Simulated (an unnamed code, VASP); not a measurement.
Two plane-wave programs on HfH2

```
Hf H
1.0
    -1.76188    1.76188    2.20919
     1.76188   -1.76188    2.20919
     1.76188    1.76188   -2.20919
Hf H
1 2
Direct
  0.00000 0.00000 0.00000
  0.25000 0.75000 0.50000
  0.75000 0.25000 0.50000
```

Change from the starting cell: volume scaled by 1.04.

Alike in both runs: task single point; functional PBE; k mesh 11 × 11 × 11; occupations fermi-dirac, width 0.05 eV; no spin polarisation.

|  | VASP | unnamed code |
| --- | --- | --- |
| version | VASP 6.6.1 | unnamed code |
| potentials or method | VASP PAW PBE potentials, release 64 (Hf_pv, H) | unnamed-code PAW |
| plane-wave cutoff (eV) | 520 | 420 |
| valence electrons in the cell | 12 | 28 |

VASP gave:

| Quantity | Value |
| --- | --- |
| gap on the k mesh at the Fermi level (eV) | none |
| pressure (GPa) | -6.5 |
| largest component of the traceless stress (GPa) | 0.07 |

**Question.** Estimate the unnamed code's values.

**Answer.** gap on the k mesh at the Fermi level (eV): none; pressure (GPa): -5.7; largest component of the traceless stress (GPa): 0.02.

A gap of «none» marks a metal or a gap that the smearing closes. The two sets of potentials don't hold the same shells in valence.

The runs have no spin-orbit coupling, so splittings on Hf are missing.

How long it took:

|  | VASP | unnamed code |
| --- | --- | --- |
| wall time | not given | 1.6 s |
| run on | 1 core | 2 threads |
| processor | AMD EPYC 7R43 (Zen 3) | Arm Neoverse V1 |
| launch command | `mpirun -np 1 vasp_std > vasp.out` | `dft run input.yaml --threads 2 --pin off --max-ram 5120MiB --backend cpu --events-out ev --progress --plain --runs-dir out` |

Each run was timed once on a shared host, so it is rough. A run may also have computed things that aren't shown. The unnamed code was a development build. These times show the scale of the cost.
